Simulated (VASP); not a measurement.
A run of VASP 6.6.1 is set up as follows.

The input INCAR:

```
SYSTEM = MgH2O2
  ALGO = Fast
  EDIFF = 1E-6
  ENCUT = 520
  GGA = PE
  ISIF = 2
  ISMEAR = 0
  LASPH = .True.
  LCHARG = .True.
  LELF = .True.
  LREAL = .False.
  LVHAR = .True.
  LWAVE = .False.
  NBANDS = 16
  NELM = 100
  PREC = Accurate
  SIGMA = 0.02
```

File KPOINTS:

```
k-points
0
Gamma
  12 12 6
  0 0 0
```

The input POSCAR:

```
MgH2O2
1.0
    3.3820289261      0.0000000000      0.0000000000
   -1.6910144631      2.9289229664      0.0000000000
    0.0000000000      0.0000000000      4.7231681265
Mg H O
1 2 2
Direct
    0.0000000000      0.0000000000      0.0000000000
    0.6666666667      0.3333333333      0.5832008670
    0.3333333333      0.6666666667      0.4167991330
    0.6666666667      0.3333333333      0.7887402505
    0.3333333333      0.6666666667      0.2112597495
```

Potentials or basis: VASP PAW PBE potentials, release 64 (Mg, H, O).

Launch:

```bash
$ cat potpaw_PBE.64/Mg/POTCAR potpaw_PBE.64/H/POTCAR potpaw_PBE.64/O/POTCAR > POTCAR
$ mpirun -np 1 vasp_std > vasp.out
```

**Question.** What does it give for the pressure?

**Answer.** -6.2 GPa.

**Question.** Estimate the largest force.

**Answer.** 0.127 eV/Å.

**Question.** Predict the band gap on the k mesh.

**Answer.** 3.76 eV, direct.

Forces on the atoms (eV/Å):
```
Mg   0.000  0.000  0.000
H    0.000  0.000 -0.121
H    0.000  0.000  0.121
O    0.000  0.000  0.127
O    0.000  0.000 -0.127
```

**Measured values to compare with.**

From “Unusual dimensionality effects and surface charge density in 2D Mg(OH)2”, 2016, pmc:4742812, for a bulk crystal of MgH2O2: band gap 4.6 eV (optical).

A measured gap of MgH2O2 is 4.6 eV (optical; “Unusual dimensionality effects and surface charge density in 2D Mg(OH)2”, 2016, pmc:4742812); the calculated 3.76 eV misses it by -0.84 eV. The value is that of PBE on a finite k mesh, which can miss the band edges, without temperature or zero-point motion. Semilocal functionals fall short of measured gaps as a rule. The cell is a database's relaxed one, not the measured one, which moves gaps too.

Cost: the PBE single point behind this (5 atoms in its input) took 50 s on one MPI rank of Intel Xeon Platinum 8488C (Sapphire Rapids). The host was shared with other jobs.
